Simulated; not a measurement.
**Bi2TeSe2 (Skippenite): the effect of functional**

The system is Bi2TeSe2 (Skippenite).

```xyz
5
Lattice="2.0915 1.2075 9.7123 -2.0915 1.2075 9.7123 0.0000 -2.4151 9.7123" Properties=species:S:1:pos:R:3 pbc="T T T"
Bi    0.0000    0.0000   17.5387
Bi    0.0000    0.0000   11.5983
Te    0.0000    0.0000    0.0000
Se    0.0000    0.0000   22.9716
Se    0.0000    0.0000    6.1654
```

Alike in all runs:

| Property | Result |
| --- | --- |
| Program | unnamed code |
| Task | band structure |
| Potentials or basis | all-electron LAPW, scalar-relativistic |
| Cutoff | 192 eV (chosen from the basis error) |
| Basis error allowed | 0.002 eV/atom |
| k mesh | 7 × 7 × 7 |
| Occupations | fermi-dirac, width 0.05 eV |
| Spin | no spin polarisation |

Problem. One run gave: gap on the mesh 0.43 eV; pressure 1.9 GPa; largest force 1.79 eV/Å. Which functional did it use?
A. LDA
B. r2SCAN
C. PBEsol

Solution. C.

| functional | gap on the mesh (eV) | pressure (GPa) | largest force (eV/Å) |
| --- | --- | --- | --- |
| PBEsol | 0.43 | 1.9 | 1.79 |
| LDA | 0.39 | 0.4 | 1.78 |
| r2SCAN | 0.76 | 3.8 | 2.04 |

Caveats: spin-orbit coupling is left out, which as a rule narrows the gap of such compounds by several tenths of an eV; forces of over 1 eV/Å show positions far from the minimum, so gaps and moduli don't describe the material at rest.

Wall times with 5 atoms in the input: LDA band structure, 33 s; r2SCAN band structure, 39 s; PBEsol band structure, 41 s. They ran on 4 threads of Intel Xeon at 2.7 GHz. Launch command: `dft run input.yaml --threads 4 --pin off --max-ram 12288MiB --backend cpu --events-out ev --progress --plain --runs-dir out`. Each time covers all that its run computed. The hosts were shared, so the times are rough. The program was a development build.
